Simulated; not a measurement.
The following input was run with an electronic-structure code.

```yaml
crystal:
  lattice:
    - [0.0, 2.7227070262, 2.7227070262]
    - [2.7227070262, 0.0, 2.7227070262]
    - [2.7227070262, 2.7227070262, 0.0]
  atoms:
    - { symbol: H, position: [0.0, 0.0, 0.0] }
    - { symbol: Cl, position: [0.5, 0.5, 0.5] }
basis:
  ecutwfc: 420
kpoints:
  mp_grid: { grid: [14, 14, 14] }
hamiltonian:
  xc: pbe
scf:
  occupations: { method: gaussian, width: 0.1 }
output:
  forces: true
  stress: true
  eigenvalues: true
```

Command:
```bash
dft run input.yaml --threads 1 --pin off --max-ram 1331MiB --backend cpu --events-out ev --progress --plain --runs-dir out
```

Method: DFT PBE, scalar-relativistic, plane waves, PAW.

Abridged output:

```
Pseudopotentials: kind: paw
Pseudopotential: H, paw, valence charge 1, recommended cutoff 420 eV (normal)
Pseudopotential: Cl, paw, valence charge 7, recommended cutoff 420 eV (normal)
Functional definition: PBE
Crystal: 2 atoms, lattice volume = 40.368 Å³
Basis set: ecut = 420 eV, 749 PW (Γ), exchange–correlation on 54×54×54 points (8 copies of the dense FFT grid, shifted against one another)
Bands: 8, of which v1, the nominal top of the filled ones, is band 4 counted from 1 (3 counted from 0)
Symmetry: 48 space group operations
Space group: Fm-3m (ITA 225), of the structure as read, at distance tolerance 3.4e-5 Å
k-points: 104 of 2744
Initial density: superposition of atomic densities (neutral atoms: chi_scale 0, normalization atom), corrected by the library's trained network
Initial wavefunctions: pseudopotential atomic-orbital guess
Functional: x = pbe(κ = 0.804, μ = 0.21951497), c = pbe(β = 0.06672455)
SCF iter   1: F=—  HF=-1093.062962 eV  |F-HF|=—  |Δ(HF+E_count)|=         —  Δρ=4.69e-3  dr2=1.53e-2  ethr=1.77e-3  ⟨swp⟩=6.8  Hψ=6431  notcnv=0
SCF iter   2: F=—  HF=-1093.064003 eV  |F-HF|=—  |Δ(HF+E_count)|=   1.04e-3  Δρ=1.20e-3  dr2=4.97e-4  ethr=1.91e-4  ⟨swp⟩=1.0  Hψ=1664  notcnv=0
SCF iter   3: F=—  HF=-1093.064653 eV  |F-HF|=—  |Δ(HF+E_count)|=   6.50e-4  Δρ=6.23e-4  dr2=1.56e-4  ethr=6.21e-6  ⟨swp⟩=1.0  Hψ=840  notcnv=0
SCF iter   4: F=—  HF=-1093.064768 eV  |F-HF|=—  |Δ(HF+E_count)|=   1.15e-4  Δρ=1.82e-4  dr2=1.26e-5  ethr=1.95e-6  ⟨swp⟩=1.0  Hψ=834  notcnv=0
SCF iter   5: F=—  HF=-1093.064777 eV  |F-HF|=—  |Δ(HF+E_count)|=   8.74e-6  Δρ=3.04e-5  dr2=6.30e-7  ethr=1.58e-7  ⟨swp⟩=2.3  Hψ=1017  notcnv=0
SCF iter   6: F=-1093.064777 eV  HF=-1093.064777 eV  |F-HF|=5.39e-8  |Δ(HF+E_count)|=   5.98e-8  Δρ=9.89e-6  dr2=7.25e-8  ethr=1.25e-9  ⟨swp⟩=5.0  Hψ=4133  notcnv=0
SCF 1 converged in 6 iterations: F = -1093.064777 eV  dr2 = 7.25e-8
SCF converged after 6 iterations
Free energy (F): -1093.064777 eV
Harris-Foulkes:  -1093.064777 eV  (|F-HF|=5.39e-8)
Internal energy: -1093.063404 eV  (E = F + TS)
E sigma→0 (E₀):  -1093.064091 eV
Entropy (-TS):   -0.001373 eV (-0.687 meV/atom)
Fermi energy:    -1.304196 eV
--- Per-component energies (eV) ---
  E_band       = -43.077290
  E_kinetic    = 165.101848
  E_local      = -274.013464  (includes V_loc(G=0)·N_el)
  E_nonlocal   = 29.322977
  E_hartree    = 80.341800
  E_xc         = -111.434500
  E_vxc        = -127.460778  (∫ρ·V_xc dr)
  E_paw        = -659.109173  (= ΣΔE_a)
  E_vpaw       = 3.285325  (= ΣTr[D̂ρ^β])
  E_aug_tail   = -0.000489  (compensation charges beyond the density's cutoff)
  E_ewald      = -323.272402
  E_smearing   = -0.001373  (= −TS)
--- Forces (eV/Å), atoms counted from 1 ---
  atom   1  H      0.00000000     0.00000000     0.00000000
  atom   2  Cl     0.00000000     0.00000000     0.00000000
--- Stress (GPa, compression-positive) ---
       -8.938430       0.000000       0.000000
        0.000000      -8.938430       0.000000
        0.000000       0.000000      -8.938430
  P = ⅓ Tr σ = -8.9384 GPa (-89.384 kbar)
--- Band table (eV; the first three rows and the last of 104) ---
  k-point 0: bands = ["-14.4705", "-1.5167", "-1.3923", "-1.3923", "-1.3923", "10.3068", "11.2082", "11.2082"]
  k-point 1: bands = ["-14.4527", "-2.0535", "-1.4017", "-1.4017", "-0.8817", "10.1358", "11.0248", "11.2567"]
  k-point 2: bands = ["-14.4021", "-2.6425", "-1.4279", "-1.4279", "-0.3656", "9.4933", "10.9796", "11.2767"]
  k-point 103: bands = ["-13.9729", "-3.0335", "-2.7441", "-2.5029", "-0.0984", "9.2840", "9.8936", "10.4825"]
```

The calculation finished and met its thresholds.

Cost: the PBE single point behind this (2 atoms in its input) took 3.4 s of wall time on one thread (processor not recorded). The program was a development build.
